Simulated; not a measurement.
Runs of the program on B2W. The structure is hexagonal, space group P6/mmm (No. 191). The conventional cell has a = 3.020 Å, b = 3.020 Å, c = 3.050 Å, α = 90.00°, β = 90.00°, γ = 120.00°. W (site symmetry 6/mmm) has 12 B at 2.32 Å as nearest neighbours. B (site symmetry -6m2) has 3 B at 1.74 Å as nearest neighbours.

```csv
level,cutoff (eV),gap on the mesh (eV),pressure (GPa)
r2SCAN0,500,none,26.1
r2SCAN,500,none,32.1
HSE06,420,none,29.4
LDA,420,none,(a)
PBE0,420,none,29.2
PBEsol,420,none,29.1
```

Alike in all rows: task projected density of states; potentials or basis built-in PAW; no spin polarisation; cell as given; k mesh 6 × 6 × 5; smearing fermi-dirac 0.05 eV; the mesh is coarse, so values aren't converged.

**Question.** Fill in the values left out.

**Answer.** (a) 21.7.

Caveats: all runs use coarse meshes; the PAW data sets come from PBE, with cores solved anew for the run's functional, which leaves a small shift of forces and pressure; the density of states is complete only up to the lowest level of the last band computed; the pressure on the cell as given is tens of GPa (some runs); the thresholds are loose for stress (some runs).

A k mesh can miss the band edges, and the runs leave out spin-orbit coupling on W.

A gap of «none» marks a metal or a gap under the smearing width.

Time and hardware: 6 timed runs behind this (inputs of 3 atoms) took 1.1 to 17 s of wall time each (median 7.4 s), on 2 threads of Arm Neoverse V1. Launch command: `dft run input.yaml --threads 2 --pin off --max-ram 5632MiB --backend cpu --events-out ev --progress --plain --runs-dir out`. The hosts were shared, so the times are rough. The program was a development build.
